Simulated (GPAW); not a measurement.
# TiSi (Cmmm) in GPAW: settings compared

One crystal, TiSi, is run at these levels: PBEsol, PBEsol+D3, PBEsol+D3(BJ), PBEsol+D3(BJ)+ATM, PBEsol+D4; tasks: relaxation of cell and atoms.

Everything below comes from runs of GPAW 26.7.0. Logs are shortened: lines on timing, memory, paths and dates and some standing lists are left out, and cuts for length are marked. The log counts tension as positive stress, the text compression.

### 1 The structure

Symmetry: Cmmm, No. 65, orthorhombic system. Conventional cell: a = 3.632 Å, b = 4.235 Å, c = 3.804 Å, α = 90.00°, β = 90.00°, γ = 90.00°. Around Ti (site symmetry mmm) lie 8 Si at 2.63 to 2.85 Å and 4 Ti at 2.79 Å. Si (site symmetry mmm) is surrounded by 8 Ti at 2.63 to 2.85 Å and 4 Si at 2.79 Å.

The cell comes from a database or a generator and needn't be the stable form of this composition.

### 2 Relaxation of cell and atoms, PBEsol

run.py

```python
from ase import Atoms
from ase.filters import FrechetCellFilter
from ase.io import write
from ase.optimize import BFGS
from gpaw import GPAW, PW, setup_paths

setup_paths.insert(0, '.')

atoms = Atoms(['Ti', 'Si'],
              cell=[[1.816178, -2.117624, 0.0],
                    [1.816178, 2.117624, 0.0],
                    [0.0, 0.0, 3.803934]],
              scaled_positions=[[0.5, 0.5, 0.0],
                                [0.0, 0.0, 0.5]],
              pbc=True)

calc = GPAW(mode=PW(600),
            xc='PBEsol',
            kpts={'size': (8, 8, 6), 'gamma': True},
            occupations={'name': 'fermi-dirac', 'width': 0.05},
            nbands=18,
            convergence={'density': 1e-05, 'forces': 0.0001},
            maxiter=150,
            txt='gpaw.txt')
atoms.calc = calc
opt = BFGS(FrechetCellFilter(atoms), trajectory='relax.traj', logfile='-')
done = opt.run(fmax=0.02, steps=60)
calc.write('gs.gpw')
write('result.traj', atoms)
print('Converged:', done)
print('Cell:', atoms.cell.cellpar().round(4))
print('Volume:', round(atoms.get_volume(), 4))
print(atoms.get_scaled_positions().round(5))
```

Potentials or basis: PAW data sets generated in the run's folder for this functional, pw.

Command:

```bash
gpaw-setup -f PBEsol Si Ti
OMP_NUM_THREADS=1 python run.py
```

gpaw.txt:

```text
__  _  _
 | _ |_)|_||  |
 |__||  | ||/\| - 26.7.0

Input parameters:
  mode=PW(ecut=600.0),
  convergence={'density': 1e-05, 'forces': 0.0001},
  kpts=MonkhorstPack(size=(8, 8, 6), gamma=True),
  maxiter=150,
  nbands=18,
  occupations=Occupations(name='fermi-dirac', width=0.05),
  xc=XC(name='PBEsol')

Diagonalizing LCAO Hamiltonian
Converting LCAO to pw mode

       Si

           Ti

Atoms  # Å, Bohr magnetons
|   | symbol |        x |        y |        z |    initial magnetic moments |
|---|--------|----------|----------|----------|-----------------------------|
| 0 |     Ti | 1.816178 | 0.000000 | 0.000000 | ( 0.0000,  0.0000,  0.0000) |
| 1 |     Si | 0.000000 | 0.000000 | 1.901967 | ( 0.0000,  0.0000,  0.0000) |

Unit cell  # Å
| periodic |        x |         y |        z |  lengths |    angles |
|----------|----------|-----------|----------|----------|-----------|
|      yes | 1.816178 | -2.117624 | 0.000000 | 2.789773 | 90.000000 |
|      yes | 1.816178 |  2.117624 | 0.000000 | 2.789773 | 90.000000 |
|      yes | 0.000000 |  0.000000 | 3.803934 | 3.803934 | 98.763987 |

Number of symmetries: 8
Symmetry operations  # r_c * U_cc + t_c -> r_c
|   | kind |            matrix            |
|---|------|------------------------------|
| 0 |  E   |  1, 0, 0,  0, 1, 0,  0, 0, 1 |
| 1 |  σ   |  1, 0, 0,  0, 1, 0,  0, 0,-1 |
| 2 |  σ   |  0, 1, 0,  1, 0, 0,  0, 0, 1 |
| 3 |  C2  |  0, 1, 0,  1, 0, 0,  0, 0,-1 |
| 4 |  σ   |  0,-1, 0, -1, 0, 0,  0, 0, 1 |
| 5 |  C2  |  0,-1, 0, -1, 0, 0,  0, 0,-1 |
| 6 |  C2  | -1, 0, 0,  0,-1, 0,  0, 0, 1 |
| 7 |  i   | -1, 0, 0,  0,-1, 0,  0, 0,-1 |
[... 189 lines left out ...]
No gap
No difference between direct/indirect transitions

Stress tensor  # eV/Ang^3
|        x |        y |        z |
|----------|----------|----------|
| 0.019670 | 0.000000 | 0.000000 |
| 0.000000 | 0.033737 | 0.000000 |
| 0.000000 | 0.000000 | 0.020961 |

Forces  # eV/Ang
|       x |       y |       z |
|---------|---------|---------|
| 0.00000 | 0.00000 | 0.00000 |  # Ti   0
| 0.00000 | 0.00000 | 0.00000 |  # Si   1
[... 5 lines left out ...]
           Ti

Atoms  # Å, Bohr magnetons
|   | symbol |        x |        y |        z |    initial magnetic moments |
|---|--------|----------|----------|----------|-----------------------------|
| 0 |     Ti | 1.812449 | 0.000000 | 0.000000 | ( 0.0000,  0.0000,  0.0000) |
| 1 |     Si | 0.000000 | 0.000000 | 1.897805 | ( 0.0000,  0.0000,  0.0000) |

Unit cell  # Å
| periodic |        x |         y |        z |  lengths |    angles |
|----------|----------|-----------|----------|----------|-----------|
|      yes | 1.812449 | -2.110171 | 0.000000 | 2.781689 | 90.000000 |
|      yes | 1.812449 |  2.110171 | 0.000000 | 2.781689 | 90.000000 |
|      yes | 0.000000 |  0.000000 | 3.795611 | 3.795611 | 98.680738 |

Number of symmetries: 8
Symmetry operations  # r_c * U_cc + t_c -> r_c
|   | kind |            matrix            |
|---|------|------------------------------|
| 0 |  E   |  1, 0, 0,  0, 1, 0,  0, 0, 1 |
| 1 |  σ   |  1, 0, 0,  0, 1, 0,  0, 0,-1 |
| 2 |  σ   |  0, 1, 0,  1, 0, 0,  0, 0, 1 |
| 3 |  C2  |  0, 1, 0,  1, 0, 0,  0, 0,-1 |
| 4 |  σ   |  0,-1, 0, -1, 0, 0,  0, 0, 1 |
| 5 |  C2  |  0,-1, 0, -1, 0, 0,  0, 0,-1 |
| 6 |  C2  | -1, 0, 0,  0,-1, 0,  0, 0, 1 |
| 7 |  i   | -1, 0, 0,  0,-1, 0,  0, 0,-1 |
[... 134 lines left out ...]
SCF iterations
|iter     | |      energy | eigst |  dens |force |
|---------|-|-------------|-------|-------|------|
|iter:   1| |  -14.131131 | -2.18 |       |      |
|iter:   2| |  -14.130498 | -4.68 | -2.35 |      |
|iter:   3| |  -14.129127c| -4.02 | -2.41 |      |
|iter:   4| |  -14.129105c| -5.23 | -2.89 |      |
|iter:   5| |  -14.129097c| -5.72 | -3.30 |      |
|iter:   6| |  -14.129102c| -6.53 | -3.78 |      |
|iter:   7| |  -14.129103c| -7.87c| -4.38 |      |
|iter:   8| |  -14.129103c| -8.39c| -5.09c|      |
|iter:   9| |  -14.129103c| -9.04c| -5.68c| -infc|

Converged in 9 steps
Energy contributions relative to reference atoms: (reference = -31069.444358)

Energy contributions:
  Kinetic:          11.841217
  Coulomb:          -9.529413
  Zero:             -0.031684
  External:          0.000000
  Xc:              -16.403693
  Entropy:          -0.011059
  Spinorbit:         0.000000
  ----------------------------
  Free energy:     -14.134632
  Extrapolated:    -14.129103
[... 26 lines left out ...]
No gap
No difference between direct/indirect transitions

Stress tensor  # eV/Ang^3
|        x |        y |        z |
|----------|----------|----------|
| 0.013205 | 0.000000 | 0.000000 |
[... 25 lines left out ...]
|      yes |  1.801373 |  2.082653 | 0.000000 | 2.753613 | 90.000000 |
|      yes | -0.000000 |  0.000000 | 3.771028 | 3.771028 | 98.284222 |

Number of symmetries: 8
Symmetry operations  # r_c * U_cc + t_c -> r_c
|   | kind |            matrix            |
|---|------|------------------------------|
| 0 |  E   |  1, 0, 0,  0, 1, 0,  0, 0, 1 |
| 1 |  σ   |  1, 0, 0,  0, 1, 0,  0, 0,-1 |
| 2 |  σ   |  0, 1, 0,  1, 0, 0,  0, 0, 1 |
| 3 |  C2  |  0, 1, 0,  1, 0, 0,  0, 0,-1 |
| 4 |  σ   |  0,-1, 0, -1, 0, 0,  0, 0, 1 |
| 5 |  C2  |  0,-1, 0, -1, 0, 0,  0, 0,-1 |
| 6 |  C2  | -1, 0, 0,  0,-1, 0,  0, 0, 1 |
| 7 |  i   | -1, 0, 0,  0,-1, 0,  0, 0,-1 |
[... 188 lines left out ...]
No gap
No difference between direct/indirect transitions

Stress tensor  # eV/Ang^3
|         x |        y |         z |
|-----------|----------|-----------|
| -0.008609 | 0.000000 |  0.000000 |
|  0.000000 | 0.009805 |  0.000000 |
|  0.000000 | 0.000000 | -0.009673 |

Forces  # eV/Ang
|        x |       y |       z |
|----------|---------|---------|
| -0.00000 | 0.00000 | 0.00000 |  # Ti   0
| -0.00000 | 0.00000 | 0.00000 |  # Si   1

Interpolating wave functions to new cell

       Si

           Ti

Atoms  # Å, Bohr magnetons
|   | symbol |         x |         y |         z |    initial magnetic moments |
|---|--------|-----------|-----------|-----------|-----------------------------|
| 0 |     Ti |  1.802184 | -0.000000 | -0.000000 | ( 0.0000,  0.0000,  0.0000) |
| 1 |     Si | -0.000000 |  0.000000 |  1.886518 | ( 0.0000,  0.0000,  0.0000) |

Unit cell  # Å
| periodic |         x |         y |         z |  lengths |    angles |
|----------|-----------|-----------|-----------|----------|-----------|
|      yes |  1.802184 | -2.078825 |  0.000000 | 2.751251 | 90.000000 |
|      yes |  1.802184 |  2.078825 | -0.000000 | 2.751251 | 90.000000 |
|      yes | -0.000000 |  0.000000 |  3.773037 | 3.773037 | 98.154347 |

Number of symmetries: 8
Symmetry operations  # r_c * U_cc + t_c -> r_c
|   | kind |            matrix            |
|---|------|------------------------------|
| 0 |  E   |  1, 0, 0,  0, 1, 0,  0, 0, 1 |
| 1 |  σ   |  1, 0, 0,  0, 1, 0,  0, 0,-1 |
| 2 |  σ   |  0, 1, 0,  1, 0, 0,  0, 0, 1 |
| 3 |  C2  |  0, 1, 0,  1, 0, 0,  0, 0,-1 |
| 4 |  σ   |  0,-1, 0, -1, 0, 0,  0, 0, 1 |
| 5 |  C2  |  0,-1, 0, -1, 0, 0,  0, 0,-1 |
| 6 |  C2  | -1, 0, 0,  0,-1, 0,  0, 0, 1 |
| 7 |  i   | -1, 0, 0,  0,-1, 0,  0, 0,-1 |
[... 187 lines left out ...]
No gap
No difference between direct/indirect transitions

Stress tensor  # eV/Ang^3
|         x |        y |         z |
|-----------|----------|-----------|
| -0.008661 | 0.000000 |  0.000000 |
|  0.000000 | 0.008634 |  0.000000 |
|  0.000000 | 0.000000 | -0.009583 |

Forces  # eV/Ang
|        x |       y |       z |
|----------|---------|---------|
| -0.00000 | 0.00000 | 0.00000 |  # Ti   0
| -0.00000 | 0.00000 | 0.00000 |  # Si   1

Interpolating wave functions to new cell

       Si

           Ti

Atoms  # Å, Bohr magnetons
|   | symbol |         x |         y |         z |    initial magnetic moments |
|---|--------|-----------|-----------|-----------|-----------------------------|
| 0 |     Ti |  1.816869 | -0.000000 | -0.000000 | ( 0.0000,  0.0000,  0.0000) |
| 1 |     Si | -0.000000 |  0.000000 |  1.903943 | ( 0.0000,  0.0000,  0.0000) |

Unit cell  # Å
| periodic |        x |         y |         z |  lengths |    angles |
|----------|----------|-----------|-----------|----------|-----------|
|      yes | 1.816869 | -2.036327 |  0.000000 | 2.729036 | 90.000000 |
|      yes | 1.816869 |  2.036327 | -0.000000 | 2.729036 | 90.000000 |
|      yes | 0.000000 |  0.000000 |  3.807887 | 3.807887 | 96.519488 |

Number of symmetries: 8
Symmetry operations  # r_c * U_cc + t_c -> r_c
|   | kind |            matrix            |
|---|------|------------------------------|
| 0 |  E   |  1, 0, 0,  0, 1, 0,  0, 0, 1 |
| 1 |  σ   |  1, 0, 0,  0, 1, 0,  0, 0,-1 |
| 2 |  σ   |  0, 1, 0,  1, 0, 0,  0, 0, 1 |
| 3 |  C2  |  0, 1, 0,  1, 0, 0,  0, 0,-1 |
| 4 |  σ   |  0,-1, 0, -1, 0, 0,  0, 0, 1 |
| 5 |  C2  |  0,-1, 0, -1, 0, 0,  0, 0,-1 |
| 6 |  C2  | -1, 0, 0,  0,-1, 0,  0, 0, 1 |
| 7 |  i   | -1, 0, 0,  0,-1, 0,  0, 0,-1 |
[... 188 lines left out ...]
No gap
No difference between direct/indirect transitions

Stress tensor  # eV/Ang^3
|         x |         y |         z |
|-----------|-----------|-----------|
| -0.003109 |  0.000000 |  0.000000 |
|  0.000000 | -0.001104 |  0.000000 |
|  0.000000 |  0.000000 | -0.002291 |

Forces  # eV/Ang
|       x |       y |       z |
|---------|---------|---------|
| 0.00000 | 0.00000 | 0.00000 |  # Ti   0
| 0.00000 | 0.00000 | 0.00000 |  # Si   1
[... 7 lines left out ...]
Atoms  # Å, Bohr magnetons
|   | symbol |         x |         y |         z |    initial magnetic moments |
|---|--------|-----------|-----------|-----------|-----------------------------|
| 0 |     Ti |  1.819141 | -0.000000 | -0.000000 | ( 0.0000,  0.0000,  0.0000) |
| 1 |     Si | -0.000000 |  0.000000 |  1.906356 | ( 0.0000,  0.0000,  0.0000) |

Unit cell  # Å
| periodic |        x |         y |         z |  lengths |    angles |
|----------|----------|-----------|-----------|----------|-----------|
|      yes | 1.819141 | -2.034818 |  0.000000 | 2.729425 | 90.000000 |
|      yes | 1.819141 |  2.034818 | -0.000000 | 2.729425 | 90.000000 |
|      yes | 0.000000 |  0.000000 |  3.812712 | 3.812712 | 96.406132 |

Number of symmetries: 8
Symmetry operations  # r_c * U_cc + t_c -> r_c
|   | kind |            matrix            |
|---|------|------------------------------|
| 0 |  E   |  1, 0, 0,  0, 1, 0,  0, 0, 1 |
| 1 |  σ   |  1, 0, 0,  0, 1, 0,  0, 0,-1 |
| 2 |  σ   |  0, 1, 0,  1, 0, 0,  0, 0, 1 |
| 3 |  C2  |  0, 1, 0,  1, 0, 0,  0, 0,-1 |
| 4 |  σ   |  0,-1, 0, -1, 0, 0,  0, 0, 1 |
| 5 |  C2  |  0,-1, 0, -1, 0, 0,  0, 0,-1 |
| 6 |  C2  | -1, 0, 0,  0,-1, 0,  0, 0, 1 |
| 7 |  i   | -1, 0, 0,  0,-1, 0,  0, 0,-1 |
[... 186 lines left out ...]
No gap
No difference between direct/indirect transitions

Stress tensor  # eV/Ang^3
|         x |         y |        z |
|-----------|-----------|----------|
| -0.000856 |  0.000000 | 0.000000 |
|  0.000000 | -0.000129 | 0.000000 |
|  0.000000 |  0.000000 | 0.000151 |

Forces  # eV/Ang
|       x |        y |       z |
|---------|----------|---------|
| 0.00000 | -0.00000 | 0.00000 |  # Ti   0
| 0.00000 |  0.00000 | 0.00000 |  # Si   1

# Writing to gs.gpw (mode='')
```

Wall time 98 s (1 thread of Arm Neoverse V2, shared host); peak memory 0.24 GiB.

What came out:

| Item | Value |
| --- | --- |
| Free energy | -14.1458 eV |
| Relaxed volume | 14.11 Å³/atom |
| Relaxed cell | a = 2.729 Å, b = 2.729 Å, c = 3.813 Å, α = 90.00°, β = 90.00°, γ = 96.41° |
| Space group after relaxing (to 0.05 Å) | Cmmm (No. 65) |
| Energy gained by relaxing | 8.6 meV/atom |
| Ionic steps | 6 |
| Pressure after relaxing | 0.0 GPa |
| Band gap on the k mesh | none (metal or under the smearing width) |

Step by step:
| step | energy change (eV) | largest force (eV/Å) | pressure (GPa) | volume (Å³) |
| --- | --- | --- | --- | --- |
| 1 | 0.0000 | 0.0000 | -3.97 | 29.26 |
| 2 | -0.0046 | 0.0000 | -2.98 | 29.03 |
| 3 | -0.0106 | 0.0000 | 0.45 | 28.30 |
| 4 | -0.0113 | 0.0000 | 0.51 | 28.27 |
| 5 | -0.0168 | 0.0000 | 0.35 | 28.18 |
| 6 | -0.0171 | 0.0000 | 0.04 | 28.23 |

Final structure:
```xyz
2
Lattice="1.8191 -2.0348 0.0000 1.8191 2.0348 0.0000 0.0000 0.0000 3.8127" Properties=species:S:1:pos:R:3 pbc="T T T"
Ti    1.8191    0.0000    0.0000
Si    0.0000    0.0000    1.9064
```

Caveat: the real-space grid changes only in steps as the cell moves.

### 3 Relaxation of cell and atoms, PBEsol+D3

Changes to run.py since step 2:

```diff
@@ -1,2 +1,3 @@
 from ase import Atoms
+from ase.calculators.mixing import SumCalculator
 from ase.filters import FrechetCellFilter
@@ -4,2 +5,3 @@
 from ase.optimize import BFGS
+from dftd3.ase import DFTD3
 from gpaw import GPAW, PW, setup_paths
@@ -24,3 +26,3 @@
             txt='gpaw.txt')
-atoms.calc = calc
+atoms.calc = SumCalculator([calc, DFTD3(method='pbesol', damping='d3zero')])
 opt = BFGS(FrechetCellFilter(atoms), trajectory='relax.traj', logfile='-')
```

Potentials or basis: PAW data sets generated in the run's folder for this functional, pw.

Command:

```bash
gpaw-setup -f PBEsol Si Ti
OMP_NUM_THREADS=1 python run.py
```

It took 1.9 min on 1 thread of Arm Neoverse V2, shared host; peak memory 0.27 GiB.

It converged, with:

* Free energy: -14.7828 eV
* Relaxed volume: 13.66 Å³/atom
* Relaxed cell: a = 2.689 Å, b = 2.689 Å, c = 3.800 Å, α = 90.00°, β = 90.00°, γ = 96.12°
* Space group after relaxing (to 0.05 Å): Cmmm (No. 65)
* Energy gained by relaxing: 28.1 meV/atom
* Ionic steps: 7
* Pressure after relaxing: -0.1 GPa
* Band gap on the k mesh: none (metal or under the smearing width)
* Dispersion energy per atom: -0.327 eV

Stress tensor (GPa, compression positive):
```
-0.14  0.00  0.00
 0.00 -0.03  0.00
 0.00  0.00 -0.05
```

The path:
```
step  energy change (eV)  largest force (eV/Å)  pressure (GPa)  volume (Å³)
   1              0.0000                0.0000           -8.18        29.26
   2             -0.0199                0.0000           -6.26        28.79
   3             -0.0450                0.0000            0.75        27.35
   4             -0.0466                0.0000            0.39        27.40
   5             -0.0548                0.0000           -0.65        27.48
   6             -0.0563                0.0000           -0.35        27.38
   7             -0.0563                0.0000           -0.07        27.31
```

Final structure:
```cif
data_structure
_symmetry_space_group_name_H-M 'P 1'
_symmetry_Int_Tables_number 1
_cell_length_a 2.6887
_cell_length_b 2.6887
_cell_length_c 3.7997
_cell_angle_alpha 90.000
_cell_angle_beta 90.000
_cell_angle_gamma 96.123
_cell_volume 27.31
loop_
_atom_site_label
_atom_site_type_symbol
_atom_site_fract_x
_atom_site_fract_y
_atom_site_fract_z
_atom_site_occupancy
Ti1 Ti 0.50000 0.50000 0.00000 1
Si1 Si 0.00000 0.00000 0.50000 1
```

Levels at points of the mesh, in eV from the Fermi level:
| k point | band 4 | band 5 | band 6 | band 7 | band 8 | band 9 | band 10 | band 11 | band 12 | band 13 |
| --- | --- | --- | --- | --- | --- | --- | --- | --- | --- | --- |
| (0.00, 0.00, 0.00) | -32.31 | -12.31 | -2.79 | -2.12 | -1.45 | 1.89 | 2.40 | 3.37 | 5.85 | 6.41 |
| (0.00, 0.00, 0.50) | -32.31 | -10.95 | -6.86 | -1.15 | 0.25 | 0.94 | 1.70 | 3.43 | 6.84 | 8.74 |
| (0.50, 0.00, 0.00) | -32.30 | -7.80 | -6.81 | -3.32 | -0.89 | 1.62 | 2.60 | 4.64 | 4.66 | 4.95 |
| (0.50, 0.00, 0.50) | -32.30 | -8.28 | -5.29 | -2.68 | -1.85 | 1.24 | 1.78 | 2.16 | 3.32 | 6.39 |
| (0.50, 0.50, 0.00) | -32.75 | -5.82 | -3.69 | -1.99 | -1.43 | -1.14 | -0.64 | 2.91 | 3.26 | 4.73 |
| (0.50, 0.50, 0.50) | -32.78 | -5.06 | -4.19 | -3.87 | -2.63 | 2.21 | 2.23 | 3.12 | 4.18 | 4.73 |

Caveat: the real-space grid changes only in steps as the cell moves; pairwise dispersion overbinds metals, which lowers pressure and volume.

### 4 Relaxation of cell and atoms, PBEsol+D3(BJ)

Changes to run.py since step 3:

```diff
@@ -26,3 +26,3 @@
             txt='gpaw.txt')
-atoms.calc = SumCalculator([calc, DFTD3(method='pbesol', damping='d3zero')])
+atoms.calc = SumCalculator([calc, DFTD3(method='pbesol', damping='d3bj')])
 opt = BFGS(FrechetCellFilter(atoms), trajectory='relax.traj', logfile='-')
```

Command:

```bash
gpaw-setup -f PBEsol Si Ti
OMP_NUM_THREADS=1 python run.py
```

Run time: 2.1 min. Hardware: 1 thread of Arm Neoverse V2, shared host; peak memory 0.27 GiB.

The run converged. Its results:

| Property | Result |
| --- | --- |
| Free energy | -15.2600 eV |
| Relaxed volume | 13.51 Å³/atom |
| Relaxed cell | a = 2.678 Å, b = 2.678 Å, c = 3.787 Å, α = 90.00°, β = 90.00°, γ = 95.83° |
| Space group after relaxing (to 0.05 Å) | Cmmm (No. 65) |
| Energy gained by relaxing | 38.5 meV/atom |
| Ionic steps | 8 |
| Pressure after relaxing | 0.0 GPa |
| Band gap on the k mesh | none (metal or under the smearing width) |
| Dispersion energy per atom | -0.572 eV |

Stress tensor (GPa, compression positive):
```
-0.17  0.00  0.00
 0.00 -0.01  0.00
 0.00  0.00  0.03
```

The path:
```tsv
step	energy change (eV)	largest force (eV/Å)	pressure (GPa)	volume (Å³)
1	0.0000	0.0000	-9.82	29.26
2	-0.0288	0.0000	-7.48	28.70
3	-0.0633	0.0000	0.94	27.05
4	-0.0654	0.0000	0.37	27.13
5	-0.0733	0.0000	-0.95	27.27
6	-0.0765	0.0000	-0.80	27.18
7	-0.0770	0.0000	-0.23	27.04
8	-0.0770	0.0000	-0.05	27.02
```

Final structure:
```
Ti Si
1.0
     1.79475   -1.98723    0.00000
     1.79475    1.98723    0.00000
     0.00000    0.00000    3.78746
Ti Si
1 1
Cartesian
  1.7947 0.0000 0.0000
  0.0000 0.0000 1.8937
```

Levels at points of the mesh, in eV from the Fermi level:
```csv
k point,band 5,band 6,band 7,band 8,band 9,band 10,band 11,band 12
"(0.00, 0.00, 0.00)",-12.39,-2.83,-2.14,-1.49,1.92,2.41,3.43,5.92
"(0.00, 0.00, 0.50)",-11.01,-6.90,-1.19,0.24,0.96,1.69,3.48,6.82
"(0.50, 0.00, 0.00)",-7.83,-6.87,-3.37,-0.90,1.62,2.64,4.68,4.70
"(0.50, 0.00, 0.50)",-8.34,-5.35,-2.69,-1.86,1.24,1.77,2.19,3.37
"(0.50, 0.50, 0.00)",-5.85,-3.69,-2.05,-1.46,-1.16,-0.68,2.96,3.29
"(0.50, 0.50, 0.50)",-5.09,-4.25,-3.95,-2.57,2.17,2.26,3.19,4.24
```

Caveat: the real-space grid changes only in steps as the cell moves; pairwise dispersion overbinds metals, which lowers pressure and volume.

(Part 1 of 2 ends here.)
